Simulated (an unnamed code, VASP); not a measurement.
Given: the input of a run of VASP 6.6.1 on AlAs.

run.py

```python
from ase import Atoms
from ase.calculators.vasp import Vasp
from ase.dft.bandgap import bandgap

atoms = Atoms(
    ['As', 'Al'],
    cell=[[0.0, 2.7528154137, 2.7528154137], [2.7528154137, 0.0, 2.7528154137], [2.7528154137, 2.7528154137, 0.0]],
    scaled_positions=[[0.75, 0.75, 0.75], [0.0, 0.0, 0.0]],
    pbc=True,
)
calc = Vasp(
    directory='calc',
    xc='b3lyp',
    pp='PBE',
    setups='recommended',
    prec='Accurate',
    encut=520,
    ediff=1e-06,
    ismear=-1,
    sigma=0.1,
    lreal=False,
    lasph=True,
    nelm=80,
    algo='Normal',
    isif=2,
    lwave=False,
    lcharg=False,
    precfock='Fast',
    ivdw=13,
    kpts=[4, 4, 4],
    gamma=True,
    nbands=11,
)
atoms.calc = calc

print('energy (eV):', atoms.get_potential_energy())
print('free energy (eV):', atoms.get_potential_energy(force_consistent=True))
print('forces (eV/A):')
print(atoms.get_forces())
print('stress (eV/A^3, Voigt):', atoms.get_stress())
print('Fermi level (eV):', calc.get_fermi_level())
gap, top, bottom = bandgap(calc)
print('band gap (eV):', gap, 'from (spin, k, band)', top, 'to', bottom)
```

Potentials or basis: VASP PAW PBE potentials, release 64 (As, Al).

Launch:

```sh
$ python run.py
```

Task: Translate it to the unnamed code. Potentials there: unnamed-code PAW.

Result: As run (the cutoff follows the program's own potentials):

Contents of input.yaml:

```yaml
crystal:
  lattice:
    - [0.0, 2.7528154137, 2.7528154137]
    - [2.7528154137, 0.0, 2.7528154137]
    - [2.7528154137, 2.7528154137, 0.0]
  atoms:
    - { symbol: As, position: [0.75, 0.75, 0.75] }
    - { symbol: Al, position: [0.0, 0.0, 0.0] }
hamiltonian:
  xc: b3lyp
  pseudopotentials: { kind: paw }
  dispersion: d4
kpoints:
  mp_grid: { grid: [4, 4, 4] }
scf:
  occupations: { method: fermi_dirac, width: 0.1 }
output:
  forces: true
  stress: true
  eigenvalues: true
```

Potentials or basis: unnamed-code PAW.

Command:

```console
$ dft run input.yaml --threads 2 --pin off --max-ram 5632MiB --backend cpu --events-out ev --progress --plain --runs-dir out
```

Both were run:

|  | VASP | unnamed code | unnamed code less VASP |
| --- | --- | --- | --- |
| gap on the k mesh at the Fermi level (eV) | 2.66 | 2.63 | -0.028 |
| least direct gap on the mesh (eV) | 4.18 | 4.13 | -0.054 |
| pressure (GPa) | 6.7 | 6.5 | -0.19 |
| dispersion energy (meV/atom) | -597.1 | -597.3 | -0.17 |

The two sets of potentials don't hold the same shells in valence.

Caveats: the k mesh is coarse (spacing up to 0.49 Å⁻¹), so the values aren't converged, least of all with exact exchange; the PAW data sets were made with another functional, which shifts forces and pressure a little (VASP); the PAW data sets come from PBE, with cores solved anew for the run's functional, which leaves a small shift of forces and pressure (unnamed code); the thresholds are loose for stress (unnamed code). A k mesh can miss the band edges.

Run times:

- unnamed code: 6.3 s of wall time on 2 threads of an Arm Neoverse V2, started by `dft run input.yaml --threads 2 --pin off --max-ram 5632MiB --backend cpu --events-out ev --progress --plain --runs-dir out`.

Each run was timed once on a host shared with other jobs, which can slow it. A run may also have computed things that aren't shown. The unnamed code was a development build. These times show the scale of the cost.
